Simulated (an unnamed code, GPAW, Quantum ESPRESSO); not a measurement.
**One calculation of SnAs, 3 ways**

```
Sn As
1.0
     0.00000    2.84050    2.84050
     2.84050    0.00000    2.84050
     2.84050    2.84050    0.00000
Sn As
1 1
Direct
  0.00000 0.00000 0.00000
  0.50000 0.50000 0.50000
```

Alike in all runs: task band structure; functional LDA; k mesh 8 × 8 × 8; occupations fermi-dirac, width 0.05 eV; no spin polarisation; no spin-orbit coupling. LDA stands for any of its common fits. Pressure is positive in compression and, in plane waves, holds the error of the finite cutoff.

| program and potentials | plane-wave cutoff (eV) | notes | pressure (GPa) |
| --- | --- | --- | --- |
| unnamed code, all-electron LAPW, scalar-relativistic | - | - | -0.34 |
| GPAW, the program's PAW data sets (release 1.2.1) made for this functional | 600 | 9.5 valence electrons an atom on average | -0.54 |
| Quantum ESPRESSO, PseudoDojo 0.4.1 SR LDA standard | 1088 | 14.5 valence electrons an atom on average | -0.45 |

The pressure spans -0.54 (GPAW, the program's PAW data sets (release 1.2.1) made for this functional) to -0.34 GPa (unnamed code, all-electron LAPW, scalar-relativistic), with all-electron results at -0.34.

Differences between rows come from potentials, basis sets and numerical settings, since the functional is the same but for its coding. Runs on potential files found faulty are left out.

Wall times with 2 atoms in the input: LDA band structure in the unnamed code, 5.6 s on one thread of AMD EPYC 9R45 (Zen 5). The hosts were shared with other jobs. The unnamed code was a development build. Quantum ESPRESSO was version 7.5.
